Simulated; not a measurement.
## Orbital-resolved density of states of YCuO$_{2}$

```
CELL_PARAMETERS angstrom
1.76533 1.01921 5.67273
-1.76533 1.01921 5.67273
0.00000 -2.03843 5.67273
ATOMIC_POSITIONS crystal
Y 0.50000 0.50000 0.50000
Cu 0.00000 0.00000 0.00000
O 0.10644 0.10644 0.10644
O 0.89356 0.89356 0.89356
```

Atom numbers follow the list: Y1, Cu2, O3, O4.

Structure from Materials Project entry mp-6972 (possibly hypothetical), not relaxed further.

Method: DFT, PBEsol, all-electron LAPW, scalar-relativistic.

Settings: a Γ-centred 10×10×10 k mesh, Fermi–Dirac smearing of 0.03 eV, basis error target 1 meV/atom, no spin polarisation.

States per eV for one atom of each kind, in 0.4 eV bins named by their centres, from the valence-band top, projected on a minimal set of Löwdin-orthogonalised atomic shells; orbitals are real harmonics on the Cartesian axes, equal curves share a column, and empty bins are left out, as is all above 6.7 eV, near the top of the computed bands.

Y1 4d:

```
# E all dz2 dxz=dyz dx2-y2=dxy
-5.8 0.05 0.05 0.00 0.00
-5.4 0.25 0.09 0.01 0.07
-5.0 0.22 0.03 0.01 0.09
-4.6 0.11 0.02 0.02 0.03
-4.2 0.63 0.06 0.11 0.18
-3.8 0.70 0.03 0.23 0.10
-3.4 0.30 0.07 0.06 0.05
-3.0 0.27 0.06 0.07 0.03
-2.6 0.14 0.03 0.04 0.01
-2.2 0.02 0.00 0.00 0.00
-1.8 0.03 0.02 0.01 0.00
-1.4 0.08 0.05 0.02 0.00
-1.0 0.04 0.03 0.01 0.00
-0.6 0.21 0.03 0.04 0.05
-0.2 0.17 0.02 0.05 0.03
2.6 0.06 0.06 0.00 0.00
3.0 0.54 0.47 0.00 0.03
3.4 0.61 0.44 0.01 0.08
3.8 0.04 0.03 0.00 0.00
4.2 1.42 0.35 0.34 0.19
4.6 2.55 0.37 0.68 0.41
5.0 2.60 1.00 0.36 0.44
5.4 1.09 0.42 0.16 0.17
5.8 1.76 0.32 0.29 0.43
6.2 1.27 0.13 0.25 0.32
```

Cu2 3d:

```
# E all dz2 dxz=dyz dx2-y2=dxy
-5.8 0.04 0.04 0.00 0.00
-5.4 0.30 0.28 0.01 0.00
-5.0 0.40 0.39 0.00 0.00
-4.6 0.04 0.02 0.01 0.00
-4.2 0.53 0.07 0.23 0.00
-3.8 0.70 0.02 0.34 0.00
-3.4 0.47 0.03 0.22 0.00
-3.0 0.84 0.16 0.33 0.01
-2.6 0.41 0.09 0.15 0.01
-2.2 0.12 0.10 0.01 0.00
-1.8 0.36 0.32 0.00 0.02
-1.4 2.76 0.57 0.01 1.09
-1.0 7.18 0.28 0.01 3.44
-0.6 4.23 0.54 1.55 0.29
-0.2 5.54 1.12 2.10 0.11
2.6 0.01 0.01 0.00 0.00
3.0 0.18 0.17 0.00 0.00
3.4 0.34 0.33 0.00 0.00
3.8 0.02 0.02 0.00 0.00
4.2 0.05 0.04 0.00 0.00
4.6 0.06 0.05 0.00 0.00
5.0 0.04 0.02 0.00 0.00
5.4 0.02 0.02 0.00 0.00
5.8 0.01 0.01 0.00 0.00
6.2 0.01 0.01 0.00 0.00
```

O3 2p:

```
# E all pz px=py
-5.8 0.11 0.10 0.00
-5.4 0.69 0.61 0.04
-5.0 0.83 0.73 0.05
-4.6 0.27 0.15 0.06
-4.2 1.73 0.54 0.59
-3.8 1.90 0.23 0.83
-3.4 1.61 0.58 0.51
-3.0 2.23 0.56 0.84
-2.6 1.45 0.29 0.58
-2.2 0.14 0.00 0.07
-1.8 0.06 0.01 0.03
-1.4 0.07 0.02 0.03
-1.0 0.06 0.01 0.02
-0.6 0.38 0.04 0.17
-0.2 0.88 0.11 0.38
2.6 0.01 0.00 0.00
3.0 0.10 0.07 0.02
3.4 0.20 0.14 0.03
3.8 0.01 0.01 0.00
4.2 0.15 0.06 0.04
4.6 0.22 0.09 0.07
5.0 0.14 0.05 0.05
5.4 0.04 0.02 0.01
5.8 0.06 0.02 0.02
6.2 0.04 0.01 0.01
```

Y1 5s:

```
# E all
-5.4 0.03
-5.0 0.03
-4.6 0.03
-4.2 0.13
-3.8 0.07
-3.4 0.07
-3.0 0.04
-2.6 0.02
-1.8 0.01
-1.4 0.01
-0.6 0.02
-0.2 0.03
2.6 0.01
3.0 0.15
3.4 0.19
3.8 0.01
4.2 0.07
4.6 0.13
5.0 0.10
5.4 0.04
5.8 0.02
6.2 0.01
```

Cu2 4s:

```
# E all
-5.8 0.03
-5.4 0.14
-5.0 0.14
-4.6 0.01
-4.2 0.04
-3.8 0.02
-3.4 0.03
-3.0 0.03
-2.6 0.03
-2.2 0.06
-1.8 0.17
-1.4 0.27
-1.0 0.12
-0.6 0.16
-0.2 0.33
2.6 0.01
3.0 0.21
3.4 0.44
3.8 0.03
4.2 0.04
4.6 0.08
5.0 0.35
5.4 0.24
5.8 0.11
6.2 0.09
```

Cost: the run behind this (4 atoms in its input) took 3.6 min of wall time on one thread (processor not recorded). The program was a development build.
